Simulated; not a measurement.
The system is CuPt.

```
CELL_PARAMETERS angstrom
1.36230 0.78652 4.24445
-1.36230 0.78652 4.24445
0.00000 -1.57305 4.24445
ATOMIC_POSITIONS crystal
Pt 0.50000 0.50000 0.50000
Cu 0.00000 0.00000 0.00000
```

The cell comes from a database or a generator and needn't be the stable form of this composition.

- Program: an electronic-structure code
- Task: relaxation of cell and atoms
- Functional: BLYP
- Dispersion: D4
- Potentials or basis: built-in PAW
- Cutoff: 420 eV (not typed: the program's choice for these potentials)
- k mesh: 11 × 11 × 11
- Occupations: fermi-dirac, width 0.05 eV
- Spin: no spin polarisation

At the start: volume 13.64 Å³/atom.

Where does the relaxation end?

It ends after 5 steps and the volume is 13.85 Å³/atom (+1.5 %); space group R-3m (No. 166, to 0.05 Å).

Step by step:
```
step  energy change (eV)  largest force (eV/Å)  volume (Å³)
   1              0.0000                0.0000        27.29
   2             -0.0038                0.0000        27.89
   3             -0.0047                0.0000        27.72
   4             -0.0047                0.0000        27.70
   5             -0.0049                0.0000        27.70
```

Final structure:
```
Pt Cu
1.0
     1.37280    0.79259    4.24362
    -1.37280    0.79259    4.24362
     0.00000   -1.58517    4.24362
Pt Cu
1 1
Direct
  0.50000 0.50000 0.50000
  0.00000 0.00000 0.00000
```

Caveat: the plane-wave basis is chosen anew once the cell has moved, so the energies of steps on either side of that aren't comparable; pairwise dispersion overbinds metals, which lowers pressure and volume; the PAW data sets come from PBE, with cores solved anew for the run's functional, which leaves a small shift of forces and pressure.

Run time: the BLYP+D4 cell relaxation behind this (2 atoms in its input) took 36 s of wall time on 2 threads of Intel Xeon at 2.5 GHz (Skylake/Cascade Lake), with a peak memory of 0.42 GiB. Launch command: `dft run input.yaml --threads 2 --pin off --max-ram 5632MiB --backend cpu --events-out ev --progress --plain --runs-dir out`. The host was shared, and the program was a development build.
